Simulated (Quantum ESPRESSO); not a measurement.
# WSeS in Quantum ESPRESSO: notebook, part 2 of 2

Quantum ESPRESSO 7.5. Earlier steps stand in the parts before.

### 4 Single point, PBEsol, 33.98 Å³/atom

Input file pw.in:

```
&CONTROL
  calculation = 'scf'
  prefix = 'pwscf'
  outdir = './tmp'
  pseudo_dir = './pseudo'
  tstress = .true.
  disk_io = 'nowf'
/
&SYSTEM
  ibrav = 0
  nat = 6
  ntyp = 3
  ecutwfc = 56
  ecutrho = 448
  nbnd = 36
  occupations = 'smearing'
  smearing = 'fd'
  degauss = 0.00367493
/
&ELECTRONS
  conv_thr = 1.2d-09
  electron_maxstep = 120
  mixing_beta = 0.5
/
ATOMIC_SPECIES
W    183.8400 w_pbesol_v1.2.uspp.F.UPF
Se    78.9710 se_pbesol_v1.uspp.F.UPF
S     32.0600 s_pbesol_v1.4.uspp.F.UPF
CELL_PARAMETERS angstrom
   3.2260324767    0.0000000000    0.0000000000
  -1.6130162384    2.7938260783    0.0000000000
   0.0000000000    0.0000000000   22.6205365702
ATOMIC_POSITIONS crystal
W      0.3333333333    0.6666666667    0.4513228000
W      0.0000000000    0.0000000000    0.1505471500
Se     0.0000000000    0.0000000000    0.3772039400
Se     0.0000000000    0.0000000000    0.5253813700
S      0.3333333333    0.6666666667    0.2181024600
S      0.3333333333    0.6666666667    0.0830462700
K_POINTS automatic
9 9 2 0 0 0
```

Launch:

```bash
$ OMP_NUM_THREADS=1 mpirun -n 2 pw.x -nk 2 -in pw.in > pw.out
```

The run converged. Its results:

| Quantity | Value |
| --- | --- |
| Free energy | -6163.9544 eV |
| Band gap on the k mesh | 0.84 eV, direct |

Caveat: spin-orbit coupling is left out, which moves the levels of the heavy elements.

### 5 Single point, PBEsol, 34.67 Å³/atom

pw.in: that of step 4 with these lines changed.

```diff
@@ -29,5 +29,5 @@
 CELL_PARAMETERS angstrom
-   3.2260324767    0.0000000000    0.0000000000
-  -1.6130162384    2.7938260783    0.0000000000
-   0.0000000000    0.0000000000   22.6205365702
+   3.2478306547    0.0000000000    0.0000000000
+  -1.6239153274    2.8127038542    0.0000000000
+   0.0000000000    0.0000000000   22.7733826700
 ATOMIC_POSITIONS crystal
```

Launch:

```bash
$ OMP_NUM_THREADS=1 mpirun -n 2 pw.x -nk 2 -in pw.in > pw.out
```

It converged, with:

- Free energy: -6163.9368 eV
- Band gap on the k mesh: 0.79 eV, direct

Caveat: spin-orbit coupling is left out, which moves the levels of the heavy elements.

### 6 Single point, PBEsol, 35.37 Å³/atom

pw.in: that of step 5 with these lines changed.

```diff
@@ -29,5 +29,5 @@
 CELL_PARAMETERS angstrom
-   3.2478306547    0.0000000000    0.0000000000
-  -1.6239153274    2.8127038542    0.0000000000
-   0.0000000000    0.0000000000   22.7733826700
+   3.2693400938    0.0000000000    0.0000000000
+  -1.6346700470    2.8313315749    0.0000000000
+   0.0000000000    0.0000000000   22.9242041691
 ATOMIC_POSITIONS crystal
```

Potentials or basis: GBRV 1.5 PBEsol.

Launch:

```bash
$ OMP_NUM_THREADS=1 mpirun -n 2 pw.x -nk 2 -in pw.in > pw.out
```

Hardware: 2 MPI ranks of AMD EPYC 9R45 (Zen 5), shared host.

It converged, with:

- Free energy: -6163.8780 eV
- Band gap on the k mesh: 0.75 eV, direct

Caveat: spin-orbit coupling is left out, which moves the levels of the heavy elements.

### 7 Single point, PBEsol, 36.06 Å³/atom

pw.in: that of step 6 with these lines changed.

```diff
@@ -29,5 +29,5 @@
 CELL_PARAMETERS angstrom
-   3.2693400938    0.0000000000    0.0000000000
-  -1.6346700470    2.8313315749    0.0000000000
-   0.0000000000    0.0000000000   22.9242041691
+   3.2905701698    0.0000000000    0.0000000000
+  -1.6452850850    2.8497173600    0.0000000000
+   0.0000000000    0.0000000000   23.0730668089
 ATOMIC_POSITIONS crystal
```

Launch:

```bash
$ OMP_NUM_THREADS=1 mpirun -n 2 pw.x -nk 2 -in pw.in > pw.out
```

It converged, with:

```yaml
Free_energy: -6163.7824 eV
Band_gap_on_the_k_mesh: 0.71 eV, direct
```

Caveat: spin-orbit coupling is left out, which moves the levels of the heavy elements.

### 8 Single point, PBEsol, 36.75 Å³/atom

pw.in: that of step 7 with these lines changed.

```diff
@@ -29,5 +29,5 @@
 CELL_PARAMETERS angstrom
-   3.2905701698    0.0000000000    0.0000000000
-  -1.6452850850    2.8497173600    0.0000000000
-   0.0000000000    0.0000000000   23.0730668089
+   3.3115297806    0.0000000000    0.0000000000
+  -1.6557648903    2.8678689154    0.0000000000
+   0.0000000000    0.0000000000   23.2200329803
 ATOMIC_POSITIONS crystal
```

Launch:

```bash
$ OMP_NUM_THREADS=1 mpirun -n 2 pw.x -nk 2 -in pw.in > pw.out
```

The run converged. Its results:

```yaml
Free_energy: -6163.6538 eV
Band_gap_on_the_k_mesh: 0.68 eV, direct
```

Caveat: spin-orbit coupling is left out, which moves the levels of the heavy elements.

### 9 Equation of state, PBEsol

Potentials or basis: GBRV 1.5 PBEsol.

No new run: the results of the series are fitted here.

What came out:

| Property | Result |
| --- | --- |
| Equilibrium volume | 34.05 Å³/atom |
| Bulk modulus at fixed shape and positions | 86 GPa |
| Pressure derivative of the bulk modulus | 4.4 |

Energy against volume, from the lowest point:
| volume (Å³/atom) | energy (meV/atom) |
| --- | --- |
| 32.593 | 17.99 |
| 33.286 | 4.72 |
| 33.980 | 0.00 |
| 34.673 | 2.93 |
| 35.367 | 12.73 |
| 36.060 | 28.66 |
| 36.754 | 50.09 |

Caveat: the cell was scaled at fixed shape and fractional positions, which overstates the stiffness of a crystal with free parameters, most of all of layers and chains. The run has no spin-orbit coupling, so splittings on W are missing.

### 10 Band structure, PBEsol

pw.in: that of step 8 with these lines changed.

```diff
@@ -5,4 +5,5 @@
   pseudo_dir = './pseudo'
+  tprnfor = .true.
   tstress = .true.
-  disk_io = 'nowf'
+  disk_io = 'low'
 /
@@ -10,2 +11,3 @@
   ibrav = 0
+  celldm(1) = 8
   nat = 6
@@ -28,6 +30,6 @@
 S     32.0600 s_pbesol_v1.4.uspp.F.UPF
-CELL_PARAMETERS angstrom
-   3.3115297806    0.0000000000    0.0000000000
-  -1.6557648903    2.8678689154    0.0000000000
-   0.0000000000    0.0000000000   23.2200329803
+CELL_PARAMETERS alat
+  0.7671888045684   0.0000000000000   0.0000000000000
+ -0.3835944022960   0.6644049942647   0.0000000000000
+  0.0000000000000   0.0000000000000   5.3794320221998
 ATOMIC_POSITIONS crystal
```

Input file bands.in:

```
&CONTROL
  calculation = 'bands'
  prefix = 'pwscf'
  outdir = './tmp'
  pseudo_dir = './pseudo'
  disk_io = 'low'
  verbosity = 'high'
/
&SYSTEM
  ibrav = 0
  celldm(1) = 8
  nat = 6
  ntyp = 3
  ecutwfc = 56
  ecutrho = 448
  nbnd = 36
  occupations = 'smearing'
  smearing = 'fd'
  degauss = 0.00367493
/
&ELECTRONS
  conv_thr = 1d-08
  electron_maxstep = 120
  mixing_beta = 0.5
  diago_full_acc = .true.
  startingwfc = 'random'
/
ATOMIC_SPECIES
W    183.8400 w_pbesol_v1.2.uspp.F.UPF
Se    78.9710 se_pbesol_v1.uspp.F.UPF
S     32.0600 s_pbesol_v1.4.uspp.F.UPF
CELL_PARAMETERS alat
  0.7671888045684   0.0000000000000   0.0000000000000
 -0.3835944022960   0.6644049942647   0.0000000000000
  0.0000000000000   0.0000000000000   5.3794320221998
ATOMIC_POSITIONS crystal
W      0.3333333333    0.6666666667    0.4513228000
W      0.0000000000    0.0000000000    0.1505471500
Se     0.0000000000    0.0000000000    0.3772039400
Se     0.0000000000    0.0000000000    0.5253813700
S      0.3333333333    0.6666666667    0.2181024600
S      0.3333333333    0.6666666667    0.0830462700
K_POINTS crystal
61
 0.0000000000  0.0000000000  0.0000000000 1
 0.0555555556  0.0000000000  0.0000000000 1
 0.1111111111  0.0000000000  0.0000000000 1
 0.1666666667  0.0000000000  0.0000000000 1
 0.2222222222  0.0000000000  0.0000000000 1
 0.2777777778  0.0000000000  0.0000000000 1
 0.3333333333  0.0000000000  0.0000000000 1
 0.3888888889  0.0000000000  0.0000000000 1
 0.4444444444  0.0000000000  0.0000000000 1
 0.5000000000  0.0000000000  0.0000000000 1
 0.4666666667  0.0666666667  0.0000000000 1
 0.4333333333  0.1333333333  0.0000000000 1
 0.4000000000  0.2000000000  0.0000000000 1
 0.3666666667  0.2666666667  0.0000000000 1
 0.3333333333  0.3333333333  0.0000000000 1
 0.3030303030  0.3030303030  0.0000000000 1
 0.2727272727  0.2727272727  0.0000000000 1
 0.2424242424  0.2424242424  0.0000000000 1
 0.2121212121  0.2121212121  0.0000000000 1
 0.1818181818  0.1818181818  0.0000000000 1
 0.1515151515  0.1515151515  0.0000000000 1
 0.1212121212  0.1212121212  0.0000000000 1
 0.0909090909  0.0909090909  0.0000000000 1
 0.0606060606  0.0606060606  0.0000000000 1
 0.0303030303  0.0303030303  0.0000000000 1
 0.0000000000  0.0000000000  0.0000000000 1
 0.0000000000  0.0000000000  0.5000000000 1
 0.0500000000  0.0000000000  0.5000000000 1
 0.1000000000  0.0000000000  0.5000000000 1
 0.1500000000  0.0000000000  0.5000000000 1
 0.2000000000  0.0000000000  0.5000000000 1
 0.2500000000  0.0000000000  0.5000000000 1
 0.3000000000  0.0000000000  0.5000000000 1
 0.3500000000  0.0000000000  0.5000000000 1
 0.4000000000  0.0000000000  0.5000000000 1
 0.4500000000  0.0000000000  0.5000000000 1
 0.5000000000  0.0000000000  0.5000000000 1
 0.4722222222  0.0555555556  0.5000000000 1
 0.4444444444  0.1111111111  0.5000000000 1
 0.4166666667  0.1666666667  0.5000000000 1
 0.3888888889  0.2222222222  0.5000000000 1
 0.3611111111  0.2777777778  0.5000000000 1
 0.3333333333  0.3333333333  0.5000000000 1
 0.3095238095  0.3095238095  0.5000000000 1
 0.2857142857  0.2857142857  0.5000000000 1
 0.2619047619  0.2619047619  0.5000000000 1
 0.2380952381  0.2380952381  0.5000000000 1
 0.2142857143  0.2142857143  0.5000000000 1
 0.1904761905  0.1904761905  0.5000000000 1
 0.1666666667  0.1666666667  0.5000000000 1
 0.1428571429  0.1428571429  0.5000000000 1
 0.1190476190  0.1190476190  0.5000000000 1
 0.0952380952  0.0952380952  0.5000000000 1
 0.0714285714  0.0714285714  0.5000000000 1
 0.0476190476  0.0476190476  0.5000000000 1
 0.0238095238  0.0238095238  0.5000000000 1
 0.0000000000  0.0000000000  0.5000000000 1
 0.5000000000  0.0000000000  0.5000000000 1
 0.5000000000  0.0000000000  0.0000000000 1
 0.3333333333  0.3333333333  0.0000000000 1
 0.3333333333  0.3333333333  0.5000000000 1
```

Launch:

```bash
$ OMP_NUM_THREADS=1 mpirun -n 2 pw.x -nk 2 -in pw.in > pw.out
$ OMP_NUM_THREADS=1 mpirun -n 2 pw.x -nk 2 -in bands.in > bands.out
```

Hardware: 2 MPI ranks of AMD EPYC 9R45 (Zen 5), shared host.

Results (log left out):

```yaml
Free_energy: -6163.9368 eV
Largest_force: 0.098 eV/Å
Band_gap_on_the_k_mesh: 0.79 eV, direct
Band_gap_along_the_path: 0.79 eV, direct
```

Forces on the atoms (eV/Å):
```
W    0.000  0.000 -0.014
W    0.000  0.000  0.011
Se   0.000  0.000  0.048
Se   0.000  0.000 -0.067
S    0.000  0.000 -0.077
S    0.000  0.000  0.098
```

Stress tensor (GPa, compression positive):
```
-1.99  0.00  0.00
 0.00 -1.99  0.00
 0.00  0.00 -0.54
```

Levels at the corners of the path, in eV from the valence-band top:
```tsv
point	band 23	band 24	band 25	band 26	band 27	band 28	band 29	band 30
Γ	-1.09	-1.09	-0.65	-0.24	2.04	2.04	2.31	2.31
M	-2.14	-1.57	-1.06	-0.77	1.86	2.33	2.63	2.88
K	-2.84	-2.45	-0.74	0.00	0.79	1.80	2.58	2.91
Γ	-1.09	-1.09	-0.65	-0.24	2.04	2.04	2.31	2.31
A	-1.09	-1.09	-0.65	-0.24	2.04	2.04	2.31	2.31
L	-2.14	-1.57	-1.06	-0.77	1.86	2.33	2.63	2.88
H	-2.84	-2.45	-0.74	0.00	0.79	1.80	2.58	2.91
A	-1.09	-1.09	-0.65	-0.24	2.04	2.04	2.31	2.31
L	-2.14	-1.57	-1.06	-0.77	1.86	2.33	2.63	2.88
M	-2.14	-1.57	-1.06	-0.77	1.86	2.33	2.63	2.88
K	-2.84	-2.45	-0.74	0.00	0.79	1.80	2.58	2.91
H	-2.84	-2.45	-0.74	0.00	0.79	1.80	2.58	2.91
```

Caveat: some levels on the path didn't converge; spin-orbit coupling is left out, which moves the levels of the heavy elements.
